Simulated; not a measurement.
## NaCa₂Si₃HO₉: a run for the field gradients

```yaml
crystal:
  lattice:
    - [7.025, 0.0, 0.0]
    - [-0.0638921361, 7.0397100647, 0.0]
    - [-0.7211961442, -1.7314526213, 7.7646694676]
  atoms:
    - { symbol: Na, position: [0.6565930411, 0.7437808046, 0.4470097951] }
    - { symbol: Na, position: [0.3434069589, 0.2562191954, 0.5529902049] }
    - { symbol: Ca, position: [0.8572173054, 0.4053171522, 0.1446837233] }
    - { symbol: Ca, position: [0.1427826946, 0.5946828478, 0.8553162767] }
    - { symbol: Ca, position: [0.8593616281, 0.9160142127, 0.1529205817] }
    - { symbol: Ca, position: [0.1406383719, 0.0839857873, 0.8470794183] }
    - { symbol: Si, position: [0.6626336728, 0.5984635305, 0.7806119946] }
    - { symbol: Si, position: [0.3373663272, 0.4015364695, 0.2193880054] }
    - { symbol: Si, position: [0.6537122199, 0.0473320931, 0.7849311768] }
    - { symbol: Si, position: [0.3462877801, 0.9526679069, 0.2150688232] }
    - { symbol: Si, position: [0.8556354296, 0.2644273561, 0.5478857677] }
    - { symbol: Si, position: [0.1443645704, 0.7355726439, 0.4521142323] }
    - { symbol: H, position: [0.4672935234, 0.3595149456, 0.8363861041] }
    - { symbol: H, position: [0.5327064766, 0.6404850544, 0.1636138959] }
    - { symbol: O, position: [0.8758641968, 0.2123134552, 0.3443438416] }
    - { symbol: O, position: [0.1241358032, 0.7876865448, 0.6556561584] }
    - { symbol: O, position: [0.0550468557, 0.296680995, 0.6705993252] }
    - { symbol: O, position: [0.9449531443, 0.703319005, 0.3294006748] }
    - { symbol: O, position: [0.4582174886, 0.5040904236, 0.8148716048] }
    - { symbol: O, position: [0.5417825114, 0.4959095764, 0.1851283952] }
    - { symbol: O, position: [0.4560047838, 0.1562023127, 0.8220258471] }
    - { symbol: O, position: [0.5439952162, 0.8437976873, 0.1779741529] }
    - { symbol: O, position: [0.8278916762, 0.6124759901, 0.9363398436] }
    - { symbol: O, position: [0.1721083238, 0.3875240099, 0.0636601564] }
    - { symbol: O, position: [0.8234752991, 0.1042248416, 0.9398691044] }
    - { symbol: O, position: [0.1765247009, 0.8957751584, 0.0601308956] }
    - { symbol: O, position: [0.7255933764, 0.4658186796, 0.5967602528] }
    - { symbol: O, position: [0.2744066236, 0.5341813204, 0.4032397472] }
    - { symbol: O, position: [0.7242588456, 0.0885387806, 0.6009565433] }
    - { symbol: O, position: [0.2757411544, 0.9114612194, 0.3990434567] }
    - { symbol: O, position: [0.6099403812, 0.8090869868, 0.735252574] }
    - { symbol: O, position: [0.3900596188, 0.1909130132, 0.264747426] }
kpoints:
  mp_grid: { grid: [0, 3, 3] }
scf:
  occupations: { method: fermi_dirac, width: 0.02 }
  max_iter: 100
hamiltonian:
  xc: pbe
  pseudopotentials: { kind: paw }
output:
  forces: true
  stress: true
  populations: true
  efg:
    quadrupole_moments_barn: { Na: 0.104, Ca: -0.0408, H: 0.00285783, O: -0.02558 }
    contact_densities: true
```

```sh
dft run input.yaml --threads 4 --pin off --max-ram 8192MiB --backend cpu --events-out ev --progress --plain --runs-dir out
```

Question: What happens when this input is run?

Answer: The input was rejected before any iteration. The input holds a mesh with a zero. The program says:

```
Error: invalid value for `kpoints.mp_grid.grid`: each dimension must be in 1..=255
```

Against a sound input the change was `kpoints.mp_grid.grid`: [3, 3, 3] → [0, 3, 3]; `scf.max_iter`: not typed → 100.

With the sound settings the run converges and gives V_zz (10²¹ V/m²) Na -0.86 (η 0.27), Ca3 1.43 (η 0.43), Ca5 1.33 (η 0.74), Si7 -2.43 (η 0.37), Si9 -3.26 (η 0.65), Si11 -3.88 (η 0.84), among others; a site carries the number of its first atom in the input. These hold for the positions as typed, which a relaxation reached.
